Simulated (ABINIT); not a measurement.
The system is HfS2.

```
Hf S
1.0
     3.63966    0.00000    0.00000
    -1.81983    3.15204    0.00000
     0.00000    0.00000    6.05556
Hf S
1 2
Direct
  0.00000 0.00000 0.00000
  0.33333 0.66667 0.23605
  0.66667 0.33333 0.76395
```

The cell is a database's computed one.

Program: ABINIT 10.8.3 (patched build). Alike in all runs: no spin polarisation; cell as given; cutoff (eV) 544; smearing fermi-dirac 0.05 eV.

Task: Order these runs on this cell by their pressure, lowest first.
A. level LDA; potentials or basis JTH PAW LDA v2.0; k mesh 6 × 6 × 4
B. level PW91; potentials or basis JTH PAW PBE v2.0; k mesh 8 × 8 × 5
C. level PBEsol; potentials or basis JTH PAW PBE v2.0; k mesh 8 × 8 × 5

Result: A (-4.2 GPa), C (-1.7 GPa), B (1.4 GPa).

Caveats: the PAW data sets were made with another functional, which shifts forces and pressure a little (some runs); this functional lacks dispersion, which binds the layers, so the pressure and a relaxed spacing across them are unreliable (some runs).

Runs at the PBE level aren't shown here.

Wall-clock times with 3 atoms in the input: LDA single point, 21 s; PBEsol band structure, 91 s; PW91 band structure, 93 s. They ran on one thread of Arm Neoverse V2. Launch command: `abinit run.abi > log 2>&1`. The times give a sense of scale, and aren't a controlled comparison. The hosts were shared with other jobs.
